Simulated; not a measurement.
# Two states of TiFe$_{2}$O$_{5}$

```
CELL_PARAMETERS angstrom
5.02335 2.50496 0.00000
5.02335 -2.50496 0.00000
2.49226 0.00000 -6.52658
ATOMIC_POSITIONS crystal
Ti 0.00000 0.00000 0.00000
Ti 0.00000 0.00000 0.50000
O 0.20160 0.79840 0.25000
O 0.79840 0.20160 0.75000
Fe 0.36520 0.36500 0.72730
Fe 0.63500 0.63480 0.77270
Fe 0.63480 0.63500 0.27270
Fe 0.36500 0.36520 0.22730
O 0.57460 0.25720 0.44560
O 0.74280 0.42540 0.05440
O 0.42540 0.74280 0.55440
O 0.25720 0.57460 0.94560
O 0.34570 0.03230 0.84170
O 0.96770 0.65430 0.65830
O 0.65430 0.96770 0.15830
O 0.03230 0.34570 0.34170
```

Method: PBE, with U_eff = 5.37 eV on Ti d, U_eff = 5.32 eV on O p (all-electron-ortho-atomic projectors); PAW, plane waves to 420 eV, 4×4×3 Γ-centred mesh, fermi-dirac occupations (width 0.1 eV), atoms fixed.

State A: Fe5 up, Fe6 down, Fe7 down, Fe8 down (collinear spin). State B: Fe5 down, Fe6 up, Fe7 down, Fe8 up (collinear spin).

Problem. Compare the two self-consistent states.

Solution. State B is lower by 26.9 meV an atom at zero smearing.

```csv
state,free energy (meV/atom),largest moment in a small sphere (μB),net moment (μB/cell),gap on mesh (eV),pressure (GPa),largest force (eV/Å)
A,26.6,3.74,9.98,0.76,8.8,1.46
B,0.0,3.59,0.00,1.15,6.9,1.13
```

Origin: a database entry at a rescaled volume. Caveats: an odd or shifted mesh can miss the band edges, so this level's true gap may be smaller; gaps of Fe, Co and Ni magnets come out low on these datasets.

Time and hardware: of two timed runs behind this (inputs of 16 atoms), the shorter needed 1.8 min of wall time and the longer 2.1 min, on 2 threads (processor not recorded). The program was a development build.
